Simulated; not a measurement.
# C as a host for H

All numbers below come from an electronic-structure code, DFT PBE+D3(BJ), scalar-relativistic, plane waves, PAW.

Plane waves to 420 eV, a k mesh through Γ of 18×18×6 on the computed 4-atom cell and Gaussian smearing (0.10 eV); no spin polarisation for the host; each changed cell takes a mesh and smearing chosen by its own gap and starts from the host's moments or customary ones, or runs without spin. Cells and atoms are relaxed to the nearest stationary point that keeps the symmetry of their start (forces under 0.02 to 0.04 eV/Å, stress under 0.1 to 0.2 GPa); energies are at zero smearing, without zero-point or thermal terms.

Relaxed host (gap on the mesh 0 eV):

```
C
1.0
     1.23278   -2.13416    0.00000
     1.23278    2.13416    0.00000
     0.00000    0.00000    6.80663
C
4
Direct
  0.08331 0.91669 0.74998
  0.58331 0.41669 0.25002
  0.91669 0.08331 0.25002
  0.41669 0.58331 0.74998
```

Cases: (1) 4 H in a 1×1×1 repeat of the cell, at (0.250 0.750 0.042), (0.250 0.750 0.458), (0.750 0.250 0.542), (0.750 0.250 0.958) in fractions of that repeat, 2.01 Å from the nearest atom of the relaxed host; (2) 1 H in a 2×1×1 repeat of the cell, at (0.125 0.750 0.042) in fractions of that repeat, 2.01 Å from the nearest atom of the relaxed host.

The table gives the energy per H taken from half an H2 molecule (negative: uptake is favourable), the swelling and the final surroundings.

| case | formula | energy per H (eV) | ΔV (%) | principal strains (%) | nearest host atoms of the first H | gap (eV) |
| --- | --- | --- | --- | --- | --- | --- |
| 1 | HC | 0.56 | +66.6 | +70.5 +1.2 -3.5 | 8 (C) from 2.98 Å | 0 |
| 2 | HC8 | 2.20 | -1.1 | +1.0 +0.4 -2.5 | 2 (C) from 1.33 Å | 0 |

Each ion keeps what symmetry its start has, so a lower place off a symmetric site can be missed, above all for H.

Relaxed structure of case 1, the lowest per ion:

```cif
data_structure
_symmetry_space_group_name_H-M 'Cmme'
_symmetry_Int_Tables_number 67
_cell_length_a 2.3799
_cell_length_b 4.3208
_cell_length_c 11.6083
_cell_angle_alpha 90.000
_cell_angle_beta 90.000
_cell_angle_gamma 90.000
_cell_volume 119.37
loop_
_atom_site_label
_atom_site_type_symbol
_atom_site_symmetry_multiplicity
_atom_site_Wyckoff_symbol
_atom_site_fract_x
_atom_site_fract_y
_atom_site_fract_z
_atom_site_occupancy
C1 C 8 m 0.00000 0.41552 0.75039 1
H1 H 4 g 0.00000 0.25000 0.99983 1
H2 H 4 g 0.00000 0.25000 0.50017 1
```

In HC a bond of the host changes by more than 0.6 Å or the volume by a third: the framework has rearranged or swollen or shrunk strongly, and the figure may no longer describe a topotactic step.

This form of C, the host, isn't the element's usual structure.

Cost: 3 runs of about 2.6 core-minutes in all, on Intel Xeon 6975P-C (Granite Rapids) (shared hosts).